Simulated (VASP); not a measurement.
# CuO: equation of state with PBE

CuO:

```
Cu O
1.0
     0.18960   -2.17229   -2.04314
    -2.01972    0.10630   -1.95984
     2.38320    2.28584   -4.38944
Cu O
2 2
Direct
  0.45623 0.53069 0.48541
  0.97428 0.98587 0.02436
  0.80166 0.74472 0.73928
  0.26782 0.23873 0.25095
```

The cell comes from a database or a generator and needn't be the stable form of this composition.

```
Program             : VASP 6.6.1
Task                : equation of state
Functional          : PBE
Potentials or basis : VASP PAW PBE potentials, release 64 (Cu, O)
Cutoff              : 520 eV
k mesh              : 10 × 10 × 5
Occupations         : fermi-dirac, width 0.05 eV
Spin                : no spin polarisation
```

| Property | Result |
| --- | --- |
| Equilibrium volume | 9.84 Å³/atom |
| Bulk modulus at fixed shape and positions | 167 GPa |
| Pressure derivative of the bulk modulus | 4.8 |

Energy against volume, from the lowest point:
| volume (Å³/atom) | energy (meV/atom) |
| --- | --- |
| 9.427 | 9.69 |
| 9.628 | 2.44 |
| 9.828 | 0.00 |
| 10.029 | 1.87 |
| 10.229 | 7.54 |
| 10.430 | 16.61 |
| 10.631 | 28.69 |

All runs of the series together: 13 min on 1 thread of Intel(R) Xeon(R) 6975P-C (Granite Rapids), on a shared host.

Caveat: the cell was scaled at fixed shape and fractional positions, which overstates the stiffness of a crystal with free parameters, most of all of layers and chains; the run has no spin polarisation.
